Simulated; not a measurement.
# WN2: what symmetry allows forces and stress to be

```
W N
1.0
     1.58426    0.65182    5.62350
    -1.23132    0.71090    5.52119
     0.22763   -1.69794    5.62350
W N
1 2
Direct
  0.93796 0.13074 0.93796
  0.18408 0.16125 0.18408
  0.87796 0.70801 0.87796
```

Computed with an electronic-structure code, DFT PBE, scalar-relativistic, plane waves, PAW.

Settings: cutoff 420 eV, Γ-centred mesh 16×16×16 on the computed 3-atom cell, Gaussian smearing of 0.10 eV; no spin polarisation.

This distorted cell has space group Cm, with 2 operations.

Without a calculation: in which directions can each atom feel a force?

A force must be left unchanged by every operation that keeps its atom in place, so it lies in the space that those operations leave fixed. Atoms that the group maps onto each other feel forces of one size.
```json
{"atom": "W1", "site symmetry": "m", "operations at the site": "2", "equivalent to atom": "1", "allowed force (Cartesian)": "in the plane normal to (0.50, 0.87, 0.00)"}
{"atom": "N2", "site symmetry": "m", "operations at the site": "2", "equivalent to atom": "2", "allowed force (Cartesian)": "in the plane normal to (0.50, 0.87, 0.00)"}
{"atom": "N3", "site symmetry": "m", "operations at the site": "2", "equivalent to atom": "3", "allowed force (Cartesian)": "in the plane normal to (0.50, 0.87, 0.00)"}
```

That leaves 6 independent force components of 9, tied by 2 conditions that the forces sum to zero, so 4 remain. A relaxation in this cell that keeps the symmetry moves the atoms in these directions alone.

And the stress tensor?

It must be invariant under the point group, which leaves 4 independent components. Linear relations between components hold in this frame.

Do the computed values obey this?

Yes. Forces (eV/Å):
```
W1  -0.810  0.468  0.585
N2  -2.943  1.699  2.030
N3   3.753 -2.167 -2.615
```

Stress (GPa, compression positive, xx yy zz yz xz xy): -18.25 -10.46 -10.50 -0.32 0.55 6.75. The program imposes the same operations on density, forces and stress, so this confirms the analysis and is no independent test of the calculation.

Spin–orbit coupling is left out, which can shift energies with elements as heavy as these.

The PBE single point behind this (3 atoms in its input) took 25 s on one thread (processor not recorded). The program was a development build.
